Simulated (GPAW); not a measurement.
**PbO (Litharge): relaxation of cell and atoms with PBE+D3(BJ)**

The system is PbO (Litharge).

```
CELL_PARAMETERS angstrom
3.99000 0.00000 0.00000
0.00000 3.99000 0.00000
0.00000 0.00000 5.01000
ATOMIC_POSITIONS crystal
Pb 0.50000 0.00000 0.76000
Pb 0.00000 0.50000 0.24000
O 0.50000 0.50000 0.00000
O 0.00000 0.00000 0.00000
```

```yaml
Program: GPAW 26.7.0
Task: relaxation of cell and atoms
Functional: PBE
Dispersion: D3(BJ)
Potentials_or_basis: GPAW PAW data sets (gpaw-data 1.2.1)
Cutoff: 800 eV
Basis: pw
k_mesh: 4 × 4 × 4
Occupations: fermi-dirac, width 0.05 eV
Spin: no spin polarisation
Maxiter: 150
Optimizer: BFGS
Fmax: 0.02 eV/Å
Max_steps: 100
```

- Relaxed volume: 20.17 Å³/atom
- Relaxed cell: a = 4.014 Å, b = 4.014 Å, c = 5.009 Å, α = 90.00°, β = 90.00°, γ = 90.00°
- Space group after relaxing (to 0.05 Å): P4/nmm (No. 129)
- Energy gained by relaxing: 0.8 meV/atom
- Ionic steps: 5
- Pressure after relaxing: 0.0 GPa
- Band gap on the k mesh: 1.23 eV, indirect (least direct gap 2.22 eV)
- Dispersion energy per atom: -0.235 eV

The path:
```csv
step,energy change (eV),largest force (eV/Å),pressure (GPa),volume (Å³)
1,0.0000,0.0709,0.38,79.76
2,-0.0003,0.0603,0.39,79.80
3,-0.0025,0.0714,0.39,80.41
4,-0.0027,0.0525,0.30,80.46
5,-0.0031,0.0002,0.00,80.69
```

Final structure:
```xyz
4
Lattice="4.0139 0.0000 0.0000 0.0000 4.0139 0.0000 0.0000 0.0000 5.0085" Properties=species:S:1:pos:R:3 pbc="T T T"
Pb    2.0070    0.0000    3.8184
Pb    0.0000    2.0070    1.1901
O     2.0070    2.0070    0.0000
O     0.0000    0.0000    0.0000
```

Levels at points of the mesh, in eV from the valence-band top:
```
           k point  band 18  band 19  band 20  band 21  band 22  band 23
(0.00, 0.00, 0.00)    -1.61    -1.61     0.00     2.36     5.50     5.56
(0.00, 0.00, 0.50)    -1.63    -1.63    -0.85     1.97     3.97     3.97
(0.50, 0.00, 0.00)    -2.92    -1.58    -1.58     3.41     3.41     6.52
(0.50, 0.00, 0.50)    -2.89    -0.93    -0.93     3.10     3.10     6.22
(0.50, 0.50, 0.00)    -1.58    -0.99    -0.99     1.23     1.23     5.32
(0.50, 0.50, 0.50)    -2.17    -0.99    -0.99     3.48     3.48     4.73
```

Run time: 3.3 min on 1 thread of Arm Neoverse V1 (shared host), peak memory 0.3 GiB.

Caveat: the k mesh is coarse; the real-space grid changes only in steps as the cell moves; spin-orbit coupling is left out, which as a rule narrows the gap of such compounds by several tenths of an eV. A hybrid or GW would open this gap; PBE tends to underestimate it.
